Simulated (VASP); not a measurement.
**Mo2N under changes of volume**

One of the cells (12.230 Å³/atom); the others are scaled copies at fixed shape and fractional positions:

```
CELL_PARAMETERS angstrom
1.45032 0.83734 5.03522
-1.45032 0.83734 5.03522
0.00000 -1.67469 5.03522
ATOMIC_POSITIONS crystal
Mo 0.75711 0.75711 0.75711
Mo 0.24289 0.24289 0.24289
N 0.00000 0.00000 0.00000
```

The cell comes from a database or a generator and needn't be the stable form of this composition.

* Program: VASP 6.6.1
* Functional: PBEsol
* Potentials or basis: VASP PAW PBE potentials, release 64 (Mo_sv, N)
* Cutoff: 520 eV
* k mesh: 11 × 11 × 11
* Occupations: fermi-dirac, width 0.05 eV
* Spin: no spin polarisation

```tsv
volume (Å³/atom)	energy over the lowest point (meV/atom)	pressure (GPa)	largest force (eV/Å)
11.271	?	?	?
11.510	5.68	7.4	0.044
11.750	0.00	0.1	0.153
12.230	18.67	-12.3	0.341
12.470	40.95	-17.6	0.423
12.709	70.66	-22.2	0.497
```

Q: What does the run at 11.271 Å³/atom give?

A: Energy over the lowest point 22.93 meV/atom; pressure 15.6 GPa; largest force 0.076 eV/Å.

Worked out: A Birch-Murnaghan fit of order 3 (a polynomial in V^(-2/3)) to the other rows has its minimum at 11.76 Å³/atom with B0 = V·E''(V) = 337 GPa and B' = 4.3 at fixed shape and positions, which overstates the stiffness. It gives 22.77 meV/atom at 11.271 Å³/atom, against the run's 22.93, and -dE/dV = 15.6 GPa, against 15.6.

Energies are extrapolated to zero smearing.

Caveats: the PAW data sets were made with another functional, which shifts forces and pressure a little.

Time and hardware: 6 timed runs behind this (PBEsol equation of state; inputs of 3 atoms) took 2 to 2.2 min of wall time each (median 2.1 min), on one MPI rank of Intel Xeon 6975P-C (Granite Rapids). Launch command: `mpirun -np 1 vasp_std > vasp.out`. The hosts were shared with other jobs.
